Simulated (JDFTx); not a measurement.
NbRu:

```
CELL_PARAMETERS angstrom
3.18400 0.00000 0.00000
0.00000 3.18400 0.00000
0.00000 0.00000 3.18400
ATOMIC_POSITIONS crystal
Ru 0.50000 0.50000 0.50000
Nb 0.00000 0.00000 0.00000
```

* Program: JDFTx 1.7.0 (patched build)
* Task: single point
* Functional: PBE
* Potentials or basis: PseudoDojo-SR-PBE-0.5-standard with smoothed tails
* Cutoff: 1143 eV
* Density cutoff: 9143 eV
* k mesh: 8 × 8 × 8
* Occupations: fermi-dirac, width 0.05 eV
* Spin: no spin polarisation

On this cell: pressure -1.9 GPa; largest force zero by symmetry; band gap on the k mesh none (metal or under the smearing width).

The same run follows on a disturbed copy (atoms moved at random, drawn with an rms of 0.05 Å):

```
Ru Nb
1.0
     3.18400    0.00000    0.00000
     0.00000    3.18400    0.00000
     0.00000    0.00000    3.18400
Ru Nb
1 1
Cartesian
  1.6034 1.6182 1.6221
  0.0270 -0.0003 0.0030
```

**Question.** What does the disturbed cell give?

**Answer.** The energy (extrapolated to zero smearing) moves by +0.8 meV/atom; pressure -1.8 GPa; largest force 0.085 eV/Å; band gap on the k mesh none (metal or under the smearing width).

Forces on the atoms (eV/Å):
```
Ru   0.033 -0.055 -0.056
Nb  -0.033  0.055  0.056
```

Time and hardware: of two timed runs behind this (PBE single point; inputs of 2 atoms), the shorter took 1.8 min of wall time and the longer 12 min, on one thread of Arm Neoverse V1. Launch command: `jdftx -c 1 -i NbRu.in -o NbRu.out`. The hosts were shared with other jobs.
